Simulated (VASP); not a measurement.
# SrN2 under changes of volume

One of the cells (15.531 Å³/atom); the others are scaled copies at fixed shape and fractional positions:

```xyz
3
Lattice="-1.9181 1.9181 3.1659 1.9181 -1.9181 3.1659 1.9181 1.9181 -3.1659" Properties=species:S:1:pos:R:3 pbc="T T T"
Sr    0.0000    0.0000    0.0000
N     0.0000    0.0000    2.5372
N     0.0000    0.0000    3.7946
```

The cell comes from a database or a generator and needn't be the stable form of this composition.

```yaml
Program: VASP 6.6.1
Functional: PBE
Potentials_or_basis: VASP PAW PBE potentials, release 64 (Sr_sv, N)
Cutoff: 520 eV
k_mesh: 10 × 10 × 10
Occupations: fermi-dirac, width 0.05 eV
Spin: no spin polarisation
```

| volume (Å³/atom) | energy over the lowest point (meV/atom) | pressure (GPa) | largest force (eV/Å) |
| --- | --- | --- | --- |
| 14.313 | 33.22 | 9.5 | 1.836 |
| 14.617 | 17.74 | 6.7 | 1.283 |
| 14.922 | 7.37 | 4.1 | 0.771 |
| 15.531 | 0.00 | -0.2 | 0.145 |
| 15.835 | ? | ? | ? |
| 16.140 | 7.57 | -3.8 | 0.936 |

Q: What does the run at 15.835 Å³/atom give?

A: Energy over the lowest point 2.12 meV/atom; pressure -2.1 GPa; largest force 0.555 eV/Å.

Worked out: A Birch-Murnaghan fit of order 3 (a polynomial in V^(-2/3)) to the other rows has its minimum at 15.51 Å³/atom with B0 = V·E''(V) = 101 GPa and B' = 4.4 at fixed shape and positions, which overstates the stiffness. It gives 2.11 meV/atom at 15.835 Å³/atom, against the run's 2.12, and -dE/dV = -2.0 GPa, against -2.1.

Energies are extrapolated to zero smearing.

Caveats: the standard files for N, O and F lose accuracy on very short bonds (some runs); forces of over 1 eV/Å show positions far from the minimum, so gaps and moduli don't describe the material at rest (some runs).

Time and hardware: 6 timed runs behind this (PBE equation of state; inputs of 3 atoms) needed 32 to 56 s of wall time each (median 37 s), on one MPI rank of Intel Xeon 6975P-C (Granite Rapids). Launch command: `mpirun -np 1 vasp_std > vasp.out`. The hosts were shared with other jobs.
